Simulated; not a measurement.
# Al7Ga8SiN16: the cost of one run

Computed with an electronic-structure code (DFT PBE, scalar-relativistic, plane waves, PAW, unless a step's input says otherwise).

3 further runs of the same task are left out: 3 set aside as unsound or not needed.

## 1. The system as given

The structure is tetragonal, space group P-4m2 (No. 115). Conventional cell: a = 3.168 Å, b = 3.168 Å, c = 4.463 Å, α = 90.00°, β = 90.00°, γ = 90.00°. Around Al (site symmetry -4m2) lie 4 N at 1.91 Å. Around Ga (site symmetry -4m2) lie 4 N at 1.97 Å. N (site symmetry 2mm) is surrounded by 2 Al at 1.91 Å and 2 Ga at 1.97 Å.

Structure file:

```xyz
4
Lattice="3.1683 0.0000 0.0000 0.0000 3.1683 0.0000 0.0000 0.0000 4.4631" Properties=species:S:1:pos:R:3 pbc="T T T"
Al    1.5841    1.5841    2.2316
Ga    0.0000    0.0000    0.0000
N     1.5841    0.0000    3.2950
N     0.0000    1.5841    1.1681
```

It goes back to an entry of the Materials Project, which need not be the stable form.

It is the result of an earlier relaxation at this level (volume 11.20 Å³/atom; gap on the mesh: 2.65 eV).

The host's static dielectric tensor, from an earlier linear-response run, has a mean of 9.64.

The perfect supercell (rows -2 0 -1; 2 0 -1; 0 -2 1 in vectors of this cell) comes from an earlier run at this level (32 atoms, E(σ→0) -40736.8852 eV, gap 3.11 eV on its own mesh).

## 2. Setting up the defect

The atom at (0.000, 0.750, 0.250) of the supercell is replaced. The other atoms start on their ideal sites. Its neighbours are 4 N at 1.91 Å.

## 3. Charge state 0

Contents of input.yaml:

```yaml
crystal:
  lattice:
    - [-6.3365469572, 0.0, -4.4631407452]
    - [6.3365469572, 0.0, -4.4631407452]
    - [0.0, -6.3365469572, 4.4631407452]
  atoms:
    - { symbol: Si, position: [1.0, 0.75, 0.25], spin: 0.2 }
    - { symbol: Al, position: [0.25, 0.0, 0.75] }
    - { symbol: Al, position: [0.25, 0.5, 0.25] }
    - { symbol: Al, position: [0.75, 0.0, 0.25] }
    - { symbol: Al, position: [1.0, 0.25, 0.75] }
    - { symbol: Al, position: [0.5, 0.75, 0.75] }
    - { symbol: Al, position: [0.5, 0.25, 0.25] }
    - { symbol: Al, position: [0.75, 0.5, 0.75] }
    - { symbol: Ga, position: [0.75, 0.75, 0.5] }
    - { symbol: Ga, position: [0.0, 0.0, 0.0] }
    - { symbol: Ga, position: [0.0, 0.5, 0.5] }
    - { symbol: Ga, position: [0.5, 0.0, 0.5] }
    - { symbol: Ga, position: [0.75, 0.25, 0.0] }
    - { symbol: Ga, position: [0.25, 0.75, 0.0] }
    - { symbol: Ga, position: [0.25, 0.25, 0.5] }
    - { symbol: Ga, position: [0.5, 0.5, 0.0] }
    - { symbol: "N", position: [0.0058625417, 0.7558625417, 0.5], spin: 0.2 }
    - { symbol: "N", position: [0.2558625417, 0.0058625417, 0.0] }
    - { symbol: "N", position: [0.2558625417, 0.5058625417, 0.5] }
    - { symbol: "N", position: [0.7558625417, 0.0058625417, 0.5] }
    - { symbol: "N", position: [0.0058625417, 0.2558625417, 0.0] }
    - { symbol: "N", position: [0.5058625417, 0.7558625417, 0.0] }
    - { symbol: "N", position: [0.5058625417, 0.2558625417, 0.5] }
    - { symbol: "N", position: [0.7558625417, 0.5058625417, 0.0], spin: 0.2 }
    - { symbol: "N", position: [0.9941374583, 0.9941374583, 0.25], spin: 0.2 }
    - { symbol: "N", position: [0.2441374583, 0.2441374583, 0.75] }
    - { symbol: "N", position: [0.2441374583, 0.7441374583, 0.25], spin: 0.2 }
    - { symbol: "N", position: [0.7441374583, 0.2441374583, 0.25] }
    - { symbol: "N", position: [0.9941374583, 0.4941374583, 0.75] }
    - { symbol: "N", position: [0.4941374583, 0.9941374583, 0.75] }
    - { symbol: "N", position: [0.4941374583, 0.4941374583, 0.25] }
    - { symbol: "N", position: [0.7441374583, 0.7441374583, 0.75] }
  host:
    lattice:
      - [3.1682734786, 0.0, 0.0]
      - [0.0, 3.1682734786, 0.0]
      - [0.0, 0.0, 4.4631407452]
    atoms:
      - { symbol: Al, position: [0.5, 0.5, 0.5] }
      - { symbol: Ga, position: [0.0, 0.0, 0.0] }
      - { symbol: "N", position: [0.5, 0.0, 0.7382749166] }
      - { symbol: "N", position: [0.0, 0.5, 0.2617250834] }
basis:
  ecutwfc: 420
  xc_grid: 2
kpoints:
  mp_grid: { grid: [4, 4, 4], shift: [0.5, 0.5, 0.5] }
hamiltonian:
  xc: pbe
scf:
  occupations: { method: gaussian, width: 0.01 }
output:
  forces: true
  stress: false
  eigenvalues: true
  populations: true
  charged_corrections:
    defect_position: [1.0, 0.75, 0.25]
    epsilon: [[9.6244, 0.0, 0.0], [0.0, 9.6244, 0.0], [0.0, 0.0, 9.6691]]
  write_density: true
  write_potential: true
  elf: true
  volumetric_format: npy
magnetization:
  spin_polarized: true
relax:
  adjacent_minimum: "off"
  f_tol: 0.025
  max_steps: 45
```

Command:

```sh
> dft run input.yaml --threads 4 --pin off --max-ram 10240MiB --backend cpu --events-out ev --progress --plain --runs-dir out
```

Q: Estimate wall time and peak memory on 4 threads of Arm Neoverse V2, shared host.

About 3.8 min, with a peak of 1.7 GiB.
